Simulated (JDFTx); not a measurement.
The system is BaO.

```xyz
2
Lattice="0.0000 2.7500 2.7500 2.7500 0.0000 2.7500 2.7500 2.7500 0.0000" Properties=species:S:1:pos:R:3 pbc="T T T"
Ba    0.0000    0.0000    0.0000
O     2.7500    2.7500    2.7500
```

Base run:

| Property | Result |
| --- | --- |
| Program | JDFTx 1.7.0 (patched build) |
| Functional | BLYP |
| Potentials or basis | PseudoDojo-SR-PBE-0.5-standard |
| Cutoff | 1143 eV |
| Density cutoff | 9143 eV |
| k mesh | 8 × 8 × 8 |
| Occupations | fermi-dirac, width 0.05 eV |
| Spin | no spin polarisation |

Its results: band gap on the k mesh 2.10 eV, direct.

The run is repeated on the same cell with these changes: functional from BLYP to GLLB-SC; occupations from fermi-dirac, width 0.05 eV to fixed. What comes out?

Band gap on the k mesh, kohn-sham part alone 3.26 eV, direct.

Caveats: the empty levels aren't tightly converged; spin-orbit coupling is left out, which moves the levels of the heavy elements; the gap lacks the derivative discontinuity (some runs); a model potential gives levels but no total energy (some runs).

A k mesh can miss the band edges.

Wall times with 2 atoms in the input: BLYP single point, 2.3 min; GLLB-SC single point, 2.8 min. They ran on one thread of Intel Xeon 6975P-C (Granite Rapids). Launch command: `jdftx -c 1 -i BaO.in -o BaO.out`. Each time covers all that its run computed. The hosts were shared with other jobs.
